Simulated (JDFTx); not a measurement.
Li2S:

```
CELL_PARAMETERS angstrom
0.00000 2.84450 2.84450
2.84450 0.00000 2.84450
2.84450 2.84450 0.00000
ATOMIC_POSITIONS crystal
S 0.00000 0.00000 0.00000
Li 0.75000 0.75000 0.75000
Li 0.25000 0.25000 0.25000
```

```yaml
Program: JDFTx 1.7.0 (patched build)
Task: single point
Functional: PBEsol
Potentials_or_basis: PseudoDojo-SR-PBEsol-0.4.1-standard with smoothed tails
Cutoff: 1007 eV
Density_cutoff: 8055 eV
k_mesh: 8 × 8 × 8
Occupations: fermi-dirac, width 0.05 eV
Spin: no spin polarisation
```

On this cell: pressure -0.8 GPa; largest force zero by symmetry; band gap on the k mesh 3.22 eV, indirect (least direct gap 4.12 eV).

The same run follows on a disturbed copy (atoms moved at random, drawn with an rms of 0.05 Å):

```xyz
3
Lattice="0.0000 2.8445 2.8445 2.8445 0.0000 2.8445 2.8445 2.8445 0.0000" Properties=species:S:1:pos:R:3 pbc="T T T"
S     0.0333    0.0456   -0.0106
Li    4.2608    4.2286    4.2270
Li    1.4309    1.4031    1.4414
```

Task: What changes?

Result: The energy moves by +5.0 meV/atom; pressure -0.6 GPa; largest force 0.284 eV/Å; band gap on the k mesh 3.17 eV, indirect (least direct gap 4.07 eV).

Forces on the atoms (eV/Å):
```
S   -0.094 -0.268  0.012
Li   0.072  0.167  0.086
Li   0.022  0.101 -0.098
```

Stress tensor (GPa, compression positive):
```
-0.60 -0.13 -0.08
-0.13 -0.68 -0.06
-0.08 -0.06 -0.55
```

A k mesh can miss the band edges.

Time and hardware: of two timed runs behind this (PBEsol single point; inputs of 3 atoms), the shorter needed 84 s of wall time and the longer 12 min, on one thread of Arm Neoverse V1. Launch command: `jdftx -c 1 -i Li2S.in -o Li2S.out`. The hosts were shared with other jobs.
